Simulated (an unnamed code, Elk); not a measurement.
# Pb by two all-electron programs

```
CELL_PARAMETERS angstrom
3.03861 -1.75032 0.00000
3.03861 1.75032 0.00000
-2.11546 0.00000 6.09522
ATOMIC_POSITIONS crystal
Pb 0.09149 0.09149 0.27371
Pb 0.90851 0.90851 0.72629
```

Atoms are numbered in the order listed.

Structure from Materials Project entry mp-1057273 (possibly hypothetical), not relaxed further.

Spin–orbit coupling is left out, though it moves levels of the heavy atoms by tenths of an eV or more.

Methods: DFT, PBE, all-electron LAPW, scalar-relativistic (unnamed code); DFT, PBE, all-electron APW+lo, Dirac cores, scalar-relativistic bands (Elk 11.2.3 with local patches).

For LAPW: a Γ-centred 11×11×6 k mesh, Fermi–Dirac smearing of 0.08 eV, basis error target 0.5 meV/atom, no spin polarisation. Elk uses a Γ-centred 10×10×5 k mesh, Fermi–Dirac smearing of 0.0272 eV, R·Kmax = 8 on the mean sphere radius, lmax = 10.

Levels are in eV from the Fermi level of each run, named by the unnamed code's filling and matched by band index.

```json
{"quantity": "third level below zero at C2 (-0.657, -0.343, 0.000)", "unnamed code": "-2.223", "Elk": "-2.216", "difference": "+0.007"}
{"quantity": "highest filled level at C2 (-0.657, -0.343, 0.000)", "unnamed code": "-1.547", "Elk": "-1.541", "difference": "+0.006"}
{"quantity": "lowest empty level at C2 (-0.657, -0.343, 0.000)", "unnamed code": "0.119", "Elk": "0.126", "difference": "+0.007"}
{"quantity": "third empty level at C2 (-0.657, -0.343, 0.000)", "unnamed code": "4.269", "Elk": "4.287", "difference": "+0.018"}
{"quantity": "third level below zero at A (0.000, 0.000, 0.500)", "unnamed code": "-10.898", "Elk": "-10.904", "difference": "-0.006"}
{"quantity": "highest filled level at A (0.000, 0.000, 0.500)", "unnamed code": "-0.273", "Elk": "-0.267", "difference": "+0.006"}
{"quantity": "lowest empty level at A (0.000, 0.000, 0.500)", "unnamed code": "0.578", "Elk": "0.587", "difference": "+0.009"}
{"quantity": "third empty level at A (0.000, 0.000, 0.500)", "unnamed code": "5.601", "Elk": "5.629", "difference": "+0.028"}
{"quantity": "third level below zero at D (-0.686, -0.314, 0.500)", "unnamed code": "-2.135", "Elk": "-2.128", "difference": "+0.007"}
{"quantity": "lowest empty level at D (-0.686, -0.314, 0.500)", "unnamed code": "1.847", "Elk": "1.854", "difference": "+0.007"}
{"quantity": "third empty level at D (-0.686, -0.314, 0.500)", "unnamed code": "6.148", "Elk": "6.193", "difference": "+0.045"}
```

**Question.** How closely do the listed levels (all under 8 eV) agree, and where least?

**Answer.** On average within 13 meV; the largest difference is 45 meV, for the third empty level at D (-0.686, -0.314, 0.500). Mesh, smearing or basis can differ between the runs, so the differences give a measure of numerical error and don't rank the programs.

Wall time with 2 atoms in the input: unnamed code, 80 s, on one thread (processor not recorded). Time covers all that its run computed. The unnamed code was a development build.
